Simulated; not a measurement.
## Ga2Pt: the effect of functional

The system is Ga2Pt.

```
CELL_PARAMETERS angstrom
0.00000 2.95550 2.95550
2.95550 0.00000 2.95550
2.95550 2.95550 0.00000
ATOMIC_POSITIONS crystal
Pt 0.00000 0.00000 0.00000
Ga 0.75000 0.75000 0.75000
Ga 0.25000 0.25000 0.25000
```

Alike in all runs:

* Program: an electronic-structure code
* Task: band structure
* Potentials or basis: all-electron LAPW, scalar-relativistic
* Cutoff: 285 eV (chosen from the basis error)
* Basis error allowed: 0.002 eV/atom
* k mesh: 8 × 8 × 8
* Occupations: fermi-dirac, width 0.05 eV
* Spin: no spin polarisation

| functional | pressure (GPa) |
| --- | --- |
| PBEsol | 0.7 |
| LDA | -2.8 |
| r2SCAN | ? |

Problem. What does the run with functional r2SCAN give?

Solution. Pressure 1.6 GPa.

Timing: 3 timed runs behind this (inputs of 3 atoms) took 15 to 17 s of wall time each, on 2 threads of Arm Neoverse V2. The hosts were shared, so the times are rough. The program was a development build.
